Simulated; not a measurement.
**Cu$_{3}$N, one cell by several methods**

```
CELL_PARAMETERS angstrom
3.81471 0.00000 0.00000
0.00000 3.81471 0.00000
0.00000 0.00000 3.81471
ATOMIC_POSITIONS crystal
Cu 0.00000 0.00000 0.50000
Cu 0.00000 0.50000 0.00000
Cu 0.50000 0.00000 0.00000
N 0.00000 0.00000 0.00000
```

Atom numbers follow the list: Cu1, Cu2, Cu3, N4.

The cell is the one relaxed in the Materials Project (mp-1933), not relaxed further here; entries there can be hypothetical.

Methods: DFT, r2SCAN, PAW with the program's default frozen-core files, scalar-relativistic; DFT, r2SCAN, all-electron PAW with datasets made for the crystal, scalar-relativistic; DFT, r2SCAN, all-electron LAPW, scalar-relativistic.

For PAW: a Γ-centred 11×11×11 k mesh, Fermi–Dirac smearing of 0.08 eV, cutoff 500 eV, no spin polarisation; the PAW files were made with PBE, and the program remakes their frozen cores for this functional. The crystal-made all-electron datasets (AE datasets) take a cutoff of 460 eV at this cell. LAPW targets a basis error of 1 meV/atom. The runs share mesh, smearing and spin set-up. Plane-wave (PAW) pressures include the program's estimate of the Pulay term.

Stress and pressure are positive in compression.

Levels count from the top of the valence band.

```
                             quantity     PAW  AE datasets    LAPW
                       pressure (GPa)   -2.65        -2.66   -2.66
                        band gap (eV)   0.307        0.296   0.296
       highest filled level at Γ (eV)  -1.844       -1.856  -1.856
         lowest empty level at Γ (eV)   1.148        1.151   1.151
       highest filled level at R (eV)   0.000        0.000   0.000
         lowest empty level at R (eV)       ?        0.976   0.976
field gradient Vzz at Cu1 (10²¹ V/m²)       ?            ?       –
```

Fill in "PAW" for the row "lowest empty level at R (eV)".

0.986.

Give the missing entry: row "field gradient Vzz at Cu1 (10²¹ V/m²)", column "PAW".

-6.67.

What belongs in the row "field gradient Vzz at Cu1 (10²¹ V/m²)", column "AE datasets"?

-6.48.

Run times: 3 timed runs behind this (inputs of 4 atoms) took 54 to 87 s of wall time each, on one thread (processor not recorded). The program was a development build.
